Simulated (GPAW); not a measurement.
**ScAl in GPAW: convergence with k mesh**

ScAl:

```
Sc Al
1.0
     3.37035    0.00000    0.00000
     0.00000    3.37035    0.00000
     0.00000    0.00000    3.37035
Sc Al
1 1
Direct
  0.44990 0.50789 0.47764
  0.00644 0.96816 0.00114
```

The cell comes from a database or a generator and needn't be the stable form of this composition.

The cell isn't the ideal one: atoms moved at random, drawn with an rms of 0.15 Å.

```yaml
Program: GPAW 26.7.0
Task: convergence study
Functional: PBEsol
Potentials_or_basis: PAW data sets generated in the run's folder for this functional
Cutoff: 600 eV
Basis: pw
k_mesh: 2 × 2 × 2
Occupations: fermi-dirac, width 0.05 eV
Spin: no spin polarisation
```

These are the settings of the first run; the series varies k mesh, with any setting tied to it.

Hardware: 1 thread of Arm Neoverse V2, with other jobs on the host.

Problem. The values tried are 2 × 2 × 2, 3 × 3 × 3, 4 × 4 × 4, 5 × 5 × 5, 6 × 6 × 6, 7 × 7 × 7, 9 × 9 × 9, loosest first. From which on does the pressure stay within 0.1 GPa of the tightest run that finished?

Solution. From 7 × 7 × 7 on.

```
   k mesh  energy less the tightest run, at zero smearing (meV/atom)  pressure (GPa)  largest force (eV/Å)  gap on the mesh (eV)  SCF cycles  CPU time (s)  peak memory (GiB)
2 × 2 × 2                                                    -208.52            0.24                 1.417                 0.000          10           4.7               0.13
3 × 3 × 3                                                     -65.35           -1.22                 1.245                 0.421          10           6.1               0.14
4 × 4 × 4                                                     -10.10            0.23                 1.312                 0.000          10            11               0.15
5 × 5 × 5                                                      14.41           -0.14                 1.262                 0.000          10            17               0.17
6 × 6 × 6                                                       3.23           -0.04                 1.265                 0.000          10            28                0.2
7 × 7 × 7                                                       6.79           -0.11                 1.274                 0.000          10            42               0.24
9 × 9 × 9                                                       0.00           -0.17                 1.266                 0.000          10            85               0.37
```

Against the tightest run, the gap on the mesh stays within 0.01 eV from 4 × 4 × 4 on. Not settled before the last step: the energy (to 1 meV/atom), the largest force (to 0.005 eV/Å). Meshes of other sizes hit other points, so gaps and Fermi surfaces needn't settle smoothly. The tightest run that finished is the yardstick and may itself not be fully converged.
